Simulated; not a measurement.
Crystal: Pt.

```
CELL_PARAMETERS angstrom
0.00000 1.96090 1.96090
1.96090 0.00000 1.96090
1.96090 1.96090 0.00000
ATOMIC_POSITIONS crystal
Pt 0.00000 0.00000 0.00000
```

Base run:

```yaml
Program: an electronic-structure code
Functional: r2SCAN
Potentials_or_basis: all-electron LAPW, scalar-relativistic
Cutoff: 270 eV (chosen from the basis error)
Basis_error_allowed: 0.001 eV/atom
k_mesh: 12 × 12 × 12
Occupations: fermi-dirac, width 0.05 eV
Spin: no spin polarisation
```

Its results: pressure 4.2 GPa.

**Question.** After a change of settings the same cell gave: pressure 14.4 GPa. Which change was it?
A. functional from r2SCAN to PBE; occupations from fermi-dirac, width 0.05 eV to gaussian, width 0.015 eV
B. functional from r2SCAN to BLYP
C. functional from r2SCAN to RPBE; occupations from fermi-dirac, width 0.05 eV to gaussian, width 0.02 eV

**Answer.** C.

Cost: 8 timed runs behind this took 9.8 to 15 s of wall time each (median 10 s), on one thread of Arm Neoverse V1. The hosts were shared with other jobs. The program was a development build.
